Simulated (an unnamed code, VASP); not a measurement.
HBr in VASP and in the unnamed code

```xyz
4
Lattice="-2.7152 0.0000 3.0546 0.0000 -5.6041 0.0000 2.7152 0.0000 3.0546" Properties=species:S:1:pos:R:3 pbc="T T T"
H    -2.3079   -4.6010    3.0546
H     2.3079   -1.7989    3.0546
Br   -1.3576    0.0000    3.0546
Br    1.3576   -2.8021    3.0546
```

Alike in both runs: task single point; functional PBE; k mesh 6 × 5 × 6; no spin polarisation.

|  | VASP | unnamed code |
| --- | --- | --- |
| version | VASP 6.6.1 | unnamed code |
| potentials or method | VASP PAW PBE potentials, release 64 (H, Br) | PAW plane waves |
| plane-wave cutoff (eV) | 520 | 420 |
| occupations | fermi-dirac, width 0.1 eV | fermi-dirac |
| valence electrons in the cell | 16 | 16 |

VASP gave:

* gap on the k mesh at the Fermi level (eV): 4.78
* pressure (GPa): 3.7
* largest component of the traceless stress (GPa): 2.61
* rms of the force components (eV/Å): 1.030

Problem. Which values does the unnamed code return?

Solution. gap on the k mesh at the Fermi level (eV): 4.78; pressure (GPa): 3.7; largest component of the traceless stress (GPa): 2.58; rms of the force components (eV/Å): 1.019.

Atom by atom the forces differ by 0.011 eV/Å (rms over components).

Caveats: an odd mesh through Γ misses points on the zone boundary, where band edges often lie; forces of over 1 eV/Å show positions far from the minimum, so gaps and moduli don't describe the material at rest. PBE gaps usually lie below the measured ones, often by a third to a half.
